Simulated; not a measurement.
ZrO2:

```
CELL_PARAMETERS angstrom
5.42060 0.00000 0.00000
-1.93807 5.06841 0.00000
-1.70992 -2.48582 4.88659
ATOMIC_POSITIONS crystal
Zr 0.50000 0.00000 0.00000
Zr 0.68254 0.81711 0.49966
Zr 0.31746 0.18289 0.50034
O 0.32644 0.82661 0.23045
O 0.87397 0.03165 0.28554
O 0.46460 0.62533 0.71211
O 0.12603 0.96835 0.71446
O 0.53540 0.37467 0.28789
O 0.67356 0.17339 0.76955
```

The cell comes from a database or a generator and needn't be the stable form of this composition.

```yaml
Program: an electronic-structure code
Task: single point
Functional: PBE
Potentials_or_basis: all-electron LAPW, scalar-relativistic
Cutoff: 363 eV (chosen from the basis error)
Basis_error_allowed: 0.001 eV/atom
k_mesh: 6 × 6 × 6
Occupations: fermi-dirac, width 0.05 eV
Spin: no spin polarisation
```

On this cell: pressure 2.3 GPa; largest force 0.159 eV/Å; band gap on the k mesh 4.07 eV, indirect (least direct gap 4.45 eV).

The same run follows on a disturbed copy (atoms moved at random, drawn with an rms of 0.05 Å):

```
Zr O
1.0
     5.42060    0.00000    0.00000
    -1.93807    5.06841    0.00000
    -1.70992   -2.48582    4.88659
Zr O
3 6
Direct
  0.50000 0.00394 0.00544
  0.67715 0.80736 0.49267
  0.32367 0.18356 0.50284
  0.33231 0.83079 0.22911
  0.86973 0.03346 0.29094
  0.46390 0.62499 0.71707
  0.14466 0.97635 0.72283
  0.53996 0.37557 0.29180
  0.66870 0.16763 0.76210
```

Problem. What does the disturbed cell give?

Solution. The energy moves by +19.3 meV/atom; pressure 3.8 GPa; largest force 1.696 eV/Å; band gap on the k mesh 4.11 eV, indirect (least direct gap 4.47 eV).

Forces on the atoms (eV/Å):
```
Zr   0.861  0.037 -0.703
Zr   0.284  0.952  0.992
Zr  -0.717 -0.097  0.368
O   -0.499 -0.813 -0.055
O    0.771 -0.059  0.252
O    0.292 -0.070 -0.300
O   -1.477 -0.197 -0.809
O   -0.049  0.111 -0.055
O    0.533  0.136  0.308
```

Stress tensor (GPa, compression positive):
```
 3.20  0.02 -0.89
 0.02  4.63  0.30
-0.89  0.30  3.64
```

A k mesh can miss the band edges.

Cost: of two timed runs behind this (PBE single point; inputs of 9 atoms), the shorter took 54 s of wall time and the longer 1.9 min, on 8 threads of Intel Xeon Platinum 8488C (Sapphire Rapids). Launch command: `dft run input.yaml --threads 8 --pin off --max-ram 24576MiB --backend cpu --events-out ev --progress --plain --runs-dir out`. The hosts were shared, so the times are rough. The program was a development build.
